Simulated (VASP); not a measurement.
Input of a VASP 6.6.1 run:

INCAR

```
SYSTEM = InAs
PREC = Accurate
ENCUT = 600
EDIFF = 1E-6
ISMEAR = 0
SIGMA = 0.05
LREAL = .FALSE.
LASPH = .TRUE.
NELM = 100
ALGO = Normal
ISIF = 3
LWAVE = .FALSE.
LCHARG = .FALSE.
METAGGA = SCAN
LMIXTAU = .TRUE.
IBRION = 2
NSW = 40
EDIFFG = -0.005
```

KPOINTS

```
Automatic mesh
0
G
  7 7 4
  0 0 0
```

File POSCAR:

```
InAs
1.0
    4.3113997005      0.0000000000      0.0000000000
   -2.1556998503      3.7337816665      0.0000000000
    0.0000000000      0.0000000000      7.0887855800
In As
2 2
Direct
    0.3333333333      0.6666666667      0.0005881400
    0.6666666667      0.3333333333      0.5005881400
    0.3333333333      0.6666666667      0.3749118600
    0.6666666667      0.3333333333      0.8749118600
```

Potentials or basis: VASP PAW PBE potentials, release 64 (In_d, As).

Command:

```console
$ cat potpaw_PBE.64/In_d/POTCAR potpaw_PBE.64/As/POTCAR > POTCAR
$ mpirun -np 1 vasp_std > vasp.out
```

Question: What does it give for the relaxed cell?

Answer: a = 4.299 Å, b = 4.299 Å, c = 7.068 Å, α = 90.00°, β = 90.00°, γ = 120.00°.

Question: Estimate the band gap on the k mesh.

Answer: None (metal or under the smearing width).

Question: Predict the space group after relaxing (to 0.05 Å).

Answer: P6_3mc (No. 186).

The path:
| step | energy change (eV) | largest force (eV/Å) | pressure (GPa) | volume (Å³) |
| --- | --- | --- | --- | --- |
| 1 | 0.0000 | 0.0018 | -0.50 | 114.11 |
| 2 | 0.0002 | 0.0107 | 0.22 | 112.65 |
| 3 | -0.0007 | 0.0065 | -0.23 | 113.57 |
| 4 | -0.0005 | 0.0094 | 0.01 | 113.09 |
| 5 | -0.0006 | 0.0093 | -0.02 | 113.11 |
| 6 | -0.0006 | 0.0028 | -0.01 | 113.10 |

Caveat: the PAW data sets were made with another functional, which shifts forces and pressure a little; this crystal is a semiconductor, whose small gap the functional closes, so the metal is an error of the method.

The SCAN cell relaxation behind this (4 atoms in its input) took 18 min (wall time) on one MPI rank of Intel Xeon 6975P-C (Granite Rapids). The host was shared, so the time is rough.
